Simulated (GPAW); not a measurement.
# TiSeS in GPAW: convergence with density grid spacing (A)

Input of the first run (density grid spacing (A) 0.24); the others differ in this setting and in those tied to it:

The input run.py:

```python
from ase.dft.bandgap import bandgap
from ase.io import read, write
from ase.units import GPa
from gpaw import GPAW, PW

atoms = read('POSCAR')

calc = GPAW(mode=PW(600),
            h=0.24,
            xc='MGGA_X_R2SCAN+MGGA_C_R2SCAN',
            kpts={'size': (7, 7, 4), 'gamma': True},
            occupations={'name': 'fermi-dirac', 'width': 0.05},
            nbands=24,
            convergence={'density': 1e-05, 'energy': 1e-05},
            maxiter=100,
            txt='gpaw.txt')
atoms.calc = calc
energy = atoms.get_potential_energy()
forces = atoms.get_forces()
stress = atoms.get_stress()
calc.write('gs.gpw')
write('result.traj', atoms)
print(f'Energy: {energy:.6f} eV')
print('Forces (eV/A):')
print(forces.round(4))
print('Stress (GPa):', (stress / GPa).round(3))
print('Fermi level:', round(calc.get_fermi_level(), 4), 'eV')
print(f'Gap: {bandgap(calc)[0]:.4f} eV, direct: {bandgap(calc, direct=True)[0]:.4f} eV')
```

POSCAR

```
TiSeS
1.0
    3.4882679803      0.0000000000      0.0000000000
   -1.7441339901      3.0209286861      0.0000000000
    0.0000000000      0.0000000000      6.1818937500
Se Ti S
1 1 1
Direct
    0.6666666667      0.3333333333      0.2432106800
    0.3333333333      0.6666666667      0.9859768000
    0.0000000000      0.0000000000      0.7708135100
```

Potentials or basis: GPAW PAW data sets (gpaw-data 1.2.1), pw.

The run is started by

```bash
$ OMP_NUM_THREADS=1 python run.py
```

The cell comes from a database or a generator and needn't be the stable form of this composition.

Hardware: 1 thread of Intel(R) Xeon(R) Platinum 8488C (Sapphire Rapids), with other jobs on the host.

Q: The values tried are 0.24, 0.2, 0.17, 0.15, 0.13, 0.11, 0.09, loosest first. From which on does the pressure stay within 0.1 GPa of the tightest run that finished?

A: From 0.2 on.

```tsv
density grid spacing (A)	energy less the tightest run, at zero smearing (meV/atom)	pressure (GPa)	largest force (eV/Å)	SCF cycles	CPU time (s)	peak memory (GiB)
0.24	2.62	-0.11	0.062	14	38	0.31
0.2	1.05	0.00	0.057	14	50	0.32
0.17	0.56	0.01	0.058	14	88	0.33
0.15	0.35	0.02	0.058	14	96	0.34
0.13	0.20	0.02	0.058	14	160	0.36
0.11	0.07	0.02	0.058	14	180	0.41
0.09	0.00	0.02	0.058	14	410	0.51
```

Against the tightest run, the energy stays within 1 meV/atom from 0.17 on; the largest force stays within 0.005 eV/Å from 0.24 on. The tightest run that finished is the yardstick and may itself not be fully converged.

Caveat, for the tightest run too: the PAW data sets were made with another functional, which shifts forces and pressure a little.
